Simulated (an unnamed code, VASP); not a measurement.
# Two plane-wave programs on Mn

INCAR

```
PREC = Accurate
ENCUT = 520
EDIFF = 1E-6
ISMEAR = 0
SIGMA = 0.15
LREAL = F
LASPH = T
NELM = 60
ALGO = Fast
ISIF = 2
LWAVE = F
LCHARG = F
GGA = PS
NBANDS = 20
```

The input KPOINTS:

```
regular mesh
0
Gamma
  21 21 12
```

File POSCAR:

```
Mn
1.0
    2.5581551436      0.0000000000      0.0000000000
   -1.2790775718      2.2154273412      0.0000000000
    0.0000000000      0.0000000000      4.0261950000
Mn
2
Direct
    0.6666666667      0.3333333333      0.7500000000
    0.3333333333      0.6666666667      0.2500000000
```

Input for the unnamed code:

```yaml
crystal:
  lattice:
    - [2.5581551436, 0.0, 0.0]
    - [-1.2790775718, 2.2154273412, 0.0]
    - [0.0, 0.0, 4.026195]
  atoms:
    - { symbol: Mn, position: [0.6666666667, 0.3333333333, 0.75] }
    - { symbol: Mn, position: [0.3333333333, 0.6666666667, 0.25] }
basis:
  ecutwfc: 420
kpoints:
  mp_grid: { grid: [21, 21, 12] }
hamiltonian:
  xc: pbesol
scf:
  occupations: { method: gaussian, width: 0.15 }
output:
  forces: true
  stress: true
  eigenvalues: true
```

Change from the starting cell: strain +0.030 along x and y, +0.000 along z, atoms carried along.

Alike in both runs: task single point; functional PBEsol; k mesh 21 × 21 × 12; occupations gaussian, width 0.15 eV; no spin polarisation.

```csv
,VASP,unnamed code
version,VASP 6.6.1,unnamed code
potentials or method,"VASP PAW PBE potentials, release 64 (Mn_pv)","scalar-relativistic, plane waves, PAW"
plane-wave cutoff (eV),520,420
valence electrons in the cell,26,30
```

VASP gave:

| Property | Result |
| --- | --- |
| gap on the k mesh at the Fermi level (eV) | none |
| pressure (GPa) | -24.7 |
| largest component of the traceless stress (GPa) | 4.46 |

Q: What did the unnamed code give for the same quantities?

A: gap on the k mesh at the Fermi level (eV): none; pressure (GPa): -24.7; largest component of the traceless stress (GPa): 4.66.

A gap of «none» marks a metal or a gap that the smearing closes. The two sets of potentials don't hold the same shells in valence.

Caveats: so large a pressure means that the cell lies far from this level's equilibrium, or that cutoff or potentials fall short (VASP); the potentials were made for another functional, which shifts forces and pressure (VASP); the run has no spin polarisation. Spin polarisation is off, so any magnetic state and its effect on volume and gap are missing.
